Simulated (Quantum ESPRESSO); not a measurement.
A run of Quantum ESPRESSO 7.5:

File pw.in:

```
&CONTROL
  calculation = 'scf'
  prefix = 'pwscf'
  outdir = './tmp'
  pseudo_dir = './pseudo'
  tprnfor = .true.
  tstress = .true.
  disk_io = 'low'
/
&SYSTEM
  ibrav = 0
  nat = 2
  ntyp = 2
  ecutwfc = 45
  ecutrho = 360
  nbnd = 16
  occupations = 'smearing'
  smearing = 'fd'
  degauss = 0.00367493
/
&ELECTRONS
  conv_thr = 4d-10
  electron_maxstep = 120
  mixing_beta = 0.5
/
ATOMIC_SPECIES
Se    78.9710 se_pbe_v1.uspp.F.UPF
Ge    72.6300 ge_pbe_v1.4.uspp.F.UPF
CELL_PARAMETERS angstrom
   0.0000000000    2.8084536552    2.8084536552
   2.8084536552    0.0000000000    2.8084536552
   2.8084536552    2.8084536552    0.0000000000
ATOMIC_POSITIONS crystal
Se     0.5000000000    0.5000000000    0.5000000000
Ge     0.0000000000    0.0000000000    0.0000000000
K_POINTS automatic
8 8 8 1 1 1
```

File relax.in:

```
&CONTROL
  calculation = 'vc-relax'
  prefix = 'pwscf'
  outdir = './tmp'
  pseudo_dir = './pseudo'
  tprnfor = .true.
  tstress = .true.
  disk_io = 'low'
  nstep = 40
  forc_conv_thr = 0.0001
  etot_conv_thr = 1d-06
/
&SYSTEM
  ibrav = 0
  nat = 2
  ntyp = 2
  ecutwfc = 45
  ecutrho = 360
  nbnd = 16
  occupations = 'smearing'
  smearing = 'fd'
  degauss = 0.00367493
/
&ELECTRONS
  conv_thr = 4d-10
  electron_maxstep = 120
  mixing_beta = 0.5
/
&IONS
  ion_dynamics = 'bfgs'
/
&CELL
  cell_dynamics = 'bfgs'
  press = 0
  press_conv_thr = 0.2
/
ATOMIC_SPECIES
Se    78.9710 se_pbe_v1.uspp.F.UPF
Ge    72.6300 ge_pbe_v1.4.uspp.F.UPF
CELL_PARAMETERS angstrom
   0.0000000000    2.8084536552    2.8084536552
   2.8084536552    0.0000000000    2.8084536552
   2.8084536552    2.8084536552    0.0000000000
ATOMIC_POSITIONS crystal
Se     0.5000000000    0.5000000000    0.5000000000
Ge     0.0000000000    0.0000000000    0.0000000000
K_POINTS automatic
8 8 8 1 1 1
```

File gamma.in:

```
&CONTROL
  calculation = 'bands'
  prefix = 'pwscf'
  outdir = './tmp'
  pseudo_dir = './pseudo'
  disk_io = 'low'
  verbosity = 'high'
/
&SYSTEM
  ibrav = 0
  nat = 2
  ntyp = 2
  ecutwfc = 45
  ecutrho = 360
  nbnd = 16
  occupations = 'smearing'
  smearing = 'fd'
  degauss = 0.00367493
/
&ELECTRONS
  conv_thr = 1d-08
  electron_maxstep = 120
  mixing_beta = 0.5
  diago_full_acc = .true.
  startingwfc = 'random'
/
ATOMIC_SPECIES
Se    78.9710 se_pbe_v1.uspp.F.UPF
Ge    72.6300 ge_pbe_v1.4.uspp.F.UPF
CELL_PARAMETERS angstrom
   0.0000000000    2.8297325764    2.8297325764
   2.8297325764    0.0000000000    2.8297325764
   2.8297325764    2.8297325764    0.0000000000
ATOMIC_POSITIONS crystal
Se     0.5000000000    0.5000000000    0.5000000000
Ge     0.0000000000    0.0000000000    0.0000000000
K_POINTS crystal
1
0.0 0.0 0.0 1
```

Contents of scf2.in:

```
&CONTROL
  calculation = 'scf'
  prefix = 'pwscf'
  outdir = './tmp'
  pseudo_dir = './pseudo'
  tprnfor = .true.
  tstress = .true.
  disk_io = 'low'
/
&SYSTEM
  ibrav = 0
  nat = 2
  ntyp = 2
  ecutwfc = 45
  ecutrho = 360
  nbnd = 16
  occupations = 'fixed'
/
&ELECTRONS
  conv_thr = 1d-13
  electron_maxstep = 120
  mixing_beta = 0.5
  startingpot = 'file'
/
ATOMIC_SPECIES
Se    78.9710 se_pbe_v1.uspp.F.UPF
Ge    72.6300 ge_pbe_v1.4.uspp.F.UPF
CELL_PARAMETERS angstrom
   0.0000000000    2.8297325764    2.8297325764
   2.8297325764    0.0000000000    2.8297325764
   2.8297325764    2.8297325764    0.0000000000
ATOMIC_POSITIONS crystal
Se     0.5000000000    0.5000000000    0.5000000000
Ge     0.0000000000    0.0000000000    0.0000000000
K_POINTS automatic
8 8 8 1 1 1
```

The input ph.in:

```
phonons of GeSe
&INPUTPH
  prefix = 'pwscf'
  outdir = './tmp'
  tr2_ph = 1d-18
  fildyn = 'dyn'
  niter_ph = 90
  alpha_mix(1) = 0.7
  epsil = .true.
/
0.0000000000 0.0000000000 0.0000000000
```

File dynmat.in:

```
&INPUT
  fildyn = 'dyn'
  asr = 'crystal'
  lperm = .true.
  filout = 'dynmat.disp'
  fileig = 'dynmat.eig'
/
```

dynmat_lo.in

```
&INPUT
  fildyn = 'dyn'
  asr = 'crystal'
  filout = 'dynmat_lo.disp'
  fileig = 'dynmat_lo.eig'
  q(1) = 0
  q(2) = 0
  q(3) = 1
/
```

Potentials or basis: GBRV 1.5 PBE.

Run with:

```console
$ OMP_NUM_THREADS=1 pw.x -in pw.in > pw.out
$ OMP_NUM_THREADS=1 pw.x -in relax.in > relax.out
$ OMP_NUM_THREADS=1 pw.x -in gamma.in > gamma.out
$ OMP_NUM_THREADS=1 pw.x -in scf2.in > scf2.out
$ OMP_NUM_THREADS=1 ph.x -in ph.in > ph.out
$ OMP_NUM_THREADS=1 dynmat.x -in dynmat.in > dynmat.out
$ OMP_NUM_THREADS=1 dynmat.x -in dynmat_lo.in > dynmat_lo.out
```

Hardware: 1 thread of Intel(R) Xeon(R) 6975P-C (Granite Rapids), with other jobs on the host.

**Question.** Estimate the wall time of this run.

**Answer.** Run time: 7.7 min on 1 thread of Intel(R) Xeon(R) 6975P-C (Granite Rapids) (shared host), peak memory 0.18 GiB. Counts: scf iterations 51, k pools 1, bands 16, ion steps 5, k points 60, g dense 34429.
